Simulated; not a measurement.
Runs of the program on MnO2. Symmetry: P-3m1, No. 164, trigonal system. Conventional cell: a = 2.857 Å, b = 2.857 Å, c = 4.601 Å, α = 90.00°, β = 90.00°, γ = 120.00°. Mn (site symmetry -3m) has 6 O at 1.90 Å as nearest neighbours. O (site symmetry 3m) is surrounded by 3 Mn at 1.90 Å. Measurements of this composition are mostly on another form, of space group No. 136.

| task | level | cutoff (eV) | basis error allowed | gap on the mesh (eV) | pressure (GPa) | moment (μB) | V0 of scaled cells (Å³/atom) | B0 (GPa) | largest force (eV/Å) |
| --- | --- | --- | --- | --- | --- | --- | --- | --- | --- |
| equation of state | PBEsol | - | 0.002 eV/atom | - | - | - | 10.72 | 206 | - |
| equation of state | LDA | - | 0.002 eV/atom | - | - | - | (a) | 226 | - |
| equation of state | r2SCAN | - | 0.002 eV/atom | - | - | - | 10.79 | 209 | - |
| single point | PBEsol | 452 | 0.001 eV/atom | 0.75 | -2.1 | 3.00 | - | - | 0.16 |
| band structure | LDA | 417 | 0.002 eV/atom | 0.45 | -8.6 | 3.00 | - | - | 0.53 |
| equation of state | PBEsol | - | 0.001 eV/atom | - | - | - | 10.72 | 205 | - |
| band structure | PBEsol | 418 | 0.002 eV/atom | 0.75 | -2.1 | 3.00 | - | - | 0.16 |
| band structure | r2SCAN | 418 | 0.002 eV/atom | 1.96 | (b) | 3.00 | - | - | 0.09 |

Alike in all rows: potentials or basis all-electron LAPW, scalar-relativistic; spin collinear, ferromagnetic start; cell as given; k mesh 11 × 11 × 6; smearing fermi-dirac 0.05 eV.

Fill in the values left out.

(a) 10.39; (b) -0.9.

Caveats: the cell was scaled at fixed shape and fractional positions, which overstates the stiffness of a crystal with free parameters, most of all of layers and chains (some runs); a cell with one magnetic atom can't hold antiferromagnetic order, which such compounds often take (some runs); an odd mesh through Γ misses points on the zone boundary, where band edges often lie (some runs).

Not every run made on this cell is shown here.

Wall-clock times with 3 atoms in the input: PBEsol single point, 6.4 s; PBEsol band structure, 23 s; LDA band structure, 24 s; r2SCAN band structure, 37 s; PBEsol equation of state (2 runs), 44 s to 5 min each; LDA equation of state, 5.2 min; r2SCAN equation of state, 7.4 min. They ran on 4 threads of various AMD EPYC, Arm Neoverse and Intel Xeon processors. The times give a sense of scale, and aren't a controlled comparison. The hosts were shared with other jobs. The program was a development build.
